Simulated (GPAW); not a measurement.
Write an ASE script for GPAW 26.7.0 that does the following.

* Task: relaxation of cell and atoms
* Functional: PBEsol
* Dispersion: D3
* Potentials or basis: PAW data sets generated in the run's folder for this functional
* Cutoff: 600 eV
* Basis: pw
* k mesh: 5 × 5 × 2
* Occupations: fermi-dirac, width 0.05 eV
* Spin: no spin polarisation
* Target pressure: 1 GPa
* Maxiter: 150
* Optimizer: FIRE
* Fmax: 0.02 eV/Å
* Max steps: 40
* Target pressure: 1 GPa

The structure of Te2Mo lies in Te2Mo.cif:

```cif
data_Te2Mo
_cell_length_a 3.51820000
_cell_length_b 3.51820000
_cell_length_c 13.97360000
_cell_angle_alpha 90.00000000
_cell_angle_beta 90.00000000
_cell_angle_gamma 120.00000000
_space_group_name_H-M_alt 'P1'
_space_group_name_Hall 'P 1'
_space_group_IT_number 1
loop_
_space_group_symop_operation_xyz
'x,y,z'
loop_
_atom_site_label
_atom_site_type_symbol
_atom_site_symmetry_multiplicity
_atom_site_Wyckoff_symbol
_atom_site_fract_x
_atom_site_fract_y
_atom_site_fract_z
_atom_site_occupancy
Te1 Te 1 a 0.6666666667 0.3333333333 0.3790000000 1
Te2 Te 1 a 0.3333333333 0.6666666667 0.8790000000 1
Te3 Te 1 a 0.6666666667 0.3333333333 0.1210000000 1
Te4 Te 1 a 0.3333333333 0.6666666667 0.6210000000 1
Mo1 Mo 1 a 0.6666666667 0.3333333333 0.7500000000 1
Mo2 Mo 1 a 0.3333333333 0.6666666667 0.2500000000 1
```

These files were run (other wordings do the same):

run.py

```python
from ase.calculators.mixing import SumCalculator
from ase.filters import FrechetCellFilter
from ase.io import read, write
from ase.optimize import FIRE
from ase.units import GPa
from dftd3.ase import DFTD3
from gpaw import GPAW, PW, setup_paths

setup_paths.insert(0, '.')

atoms = read('Te2Mo.cif')

calc = GPAW(mode=PW(600),
            xc='PBEsol',
            kpts={'size': (5, 5, 2), 'gamma': True},
            occupations={'name': 'fermi-dirac', 'width': 0.05},
            nbands=46,
            convergence={'density': 1e-05, 'energy': 1e-05},
            maxiter=150,
            txt='gpaw.txt')
atoms.calc = SumCalculator([calc, DFTD3(method='pbesol', damping='d3zero')])
opt = FIRE(FrechetCellFilter(atoms, scalar_pressure=1 * GPa), trajectory='relax.traj', logfile='-')
done = opt.run(fmax=0.02, steps=40)
calc.write('gs.gpw')
write('result.traj', atoms)
print('Converged:', done)
print('Cell:', atoms.cell.cellpar().round(4))
print('Volume:', round(atoms.get_volume(), 4))
print(atoms.get_scaled_positions().round(5))
```

Potentials or basis: PAW data sets generated in the run's folder for this functional, pw.

Run with:

```console
$ gpaw-setup -f PBEsol Mo Te
$ OMP_NUM_THREADS=1 python run.py
```

Results of the run:

```yaml
Relaxed_volume: 22.85 Å³/atom
Relaxed_cell: a = 3.446 Å, b = 3.446 Å, c = 13.334 Å, α = 90.00°, β = 90.00°, γ = 120.00°
Space_group_after_relaxing_to_0.05_Å: P6_3/mmc (No. 194)
Energy_change_on_relaxing_the_enthalpy_is_what_falls: -13.4 meV/atom
Ionic_steps: 35
Pressure_after_relaxing: 0.9 GPa
Band_gap_on_the_k_mesh: 0.43 eV, indirect (least direct gap 1.08 eV)
Dispersion_energy_per_atom: -0.293 eV
```

Caveat: the k mesh is coarse; the real-space grid changes only in steps as the cell moves; spin-orbit coupling is left out, which moves the levels of the heavy elements; an odd mesh through Γ misses points on the zone boundary, where band edges often lie.

Wall time 21 min on 1 thread of Arm Neoverse V1 (shared host), peak memory 0.4 GiB.
